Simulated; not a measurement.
# Collinear states of HfNi$_{5}$

These are results of an electronic-structure code, DFT PBE, scalar-relativistic, plane waves, PAW, not measurements.

```
Hf Ni
1.0
     0.00000    3.29803    3.29803
     3.29803    0.00000    3.29803
     3.29803    3.29803    0.00000
Hf Ni
1 5
Direct
  0.50000 0.50000 0.50000
  0.87601 0.87601 0.87601
  0.37197 0.87601 0.87601
  0.25000 0.25000 0.25000
  0.87601 0.37197 0.87601
  0.87601 0.87601 0.37197
```

The plane-wave cutoff is 420 eV and the Γ-centred k-mesh is 10×10×10. The occupation rule is Gaussian smearing, 0.1 eV. The list of starting moments (μB, in atom order) is 0 0 0 2 0 0 and the check for lower electronic states after the SCF is off.

Each order was relaxed in cell and atoms. Site moments are spin moments in atom-centred spheres that scale with the neighbour distance. The states are those that the runs reached from these starts; a lower one can exist. No antiferromagnetic start is among these.

**Question.** Order the starts by the energy of the state that they reach, lowest first.
A. no spin
B. ferromagnetic

**Answer.** B (0.00 meV/atom), A (0.77 meV/atom).

```json
{"start": "no spin", "ends": "non-magnetic", "energy above lowest (meV/atom)": "0.77", "site moments (μB)": "none over 0.05", "gap on mesh (eV)": "metal", "volume (Å³/atom)": "12.44"}
{"start": "ferromagnetic", "ends": "ferromagnetic", "energy above lowest (meV/atom)": "0.00", "site moments (μB)": "Ni +0.08 (×4), Ni +0.23", "gap on mesh (eV)": "metal", "volume (Å³/atom)": "12.45"}
```

Cost: 2 runs of about 10 core-minutes in all, on Arm Neoverse V2 (shared hosts).